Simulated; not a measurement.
# Sr₂SiS₄: field gradients at two levels of theory

Cell: a Materials Project structure (computed, not necessarily an observed phase), atoms as given.

Space group P2_1/m (No. 11); a = 6.6087, b = 6.6595, c = 8.2623 Å, β = 108.22°.

| site | Wyckoff | site symmetry | x | y | z |
| --- | --- | --- | --- | --- | --- |
| Sr1 | 2e | m | 0.2837 | 0.7500 | 0.9518 |
| Sr3 | 2e | m | 0.2248 | 0.7500 | 0.4293 |
| Si | 2e | m | 0.7213 | 0.7500 | 0.7968 |
| S7 | 2e | m | 0.8865 | 0.7500 | 0.0616 |
| S9 | 2e | m | 0.9169 | 0.7500 | 0.6357 |
| S11 | 4f | 1 | 0.5104 | 0.5020 | 0.7372 |

One atom of each set is listed.

First run. Level of theory: DFT, PBE, plane waves and PAW, scalar-relativistic, 420 eV cutoff, Γ-centred 5×4×4 k-points, Fermi–Dirac smearing 0.02 eV.

```json
{"site": "Sr1", "V_zz (10²¹ V/m²)": "-4.11", "η": "0.60"}
{"site": "Sr3", "V_zz (10²¹ V/m²)": "-2.22", "η": "0.74"}
{"site": "Si", "V_zz (10²¹ V/m²)": "0.36", "η": "0.23"}
{"site": "S7", "V_zz (10²¹ V/m²)": "10.64", "η": "0.13"}
{"site": "S9", "V_zz (10²¹ V/m²)": "10.39", "η": "0.30"}
{"site": "S11", "V_zz (10²¹ V/m²)": "8.62", "η": "0.08"}
```

Second run. The same atoms and settings, except that the functional is r2SCAN and the cutoff is 500 eV.

Q: Given the first result, estimate the second.

A: 

| site | V_zz | η | change of V_zz |
| --- | --- | --- | --- |
| Sr1 | -4.34 | 0.58 | -0.23 |
| Sr3 | -2.36 | 0.61 | -0.14 |
| Si | 0.35 | 0.38 | -0.01 |
| S7 | 10.65 | 0.11 | +0.01 |
| S9 | 10.37 | 0.31 | -0.02 |
| S11 | 8.88 | 0.07 | +0.26 |

The largest change of V_zz is on S11, from 8.62 to 8.88. In per cent, |V_zz| changes by +6 on Sr, 0 to +3 on S (all sites that start above 0.5). Where |V_zz| stays above 0.1, η moves most on Si, from 0.23 to 0.38.

Without spin–orbit coupling (the program notes it for Sr) the gradients can shift by some per cent, and by up to a factor of two, as the program warns.

Timing: of two timed runs behind this (inputs of 14 atoms), the shorter needed 68 s of wall time and the longer 2.2 min, on one thread of Arm Neoverse V2. Launch command: `dft run input.yaml --threads 1 --pin off --max-ram 2560MiB --backend cpu --events-out ev --progress --plain --runs-dir out`. The hosts were shared, and the program was a development build.
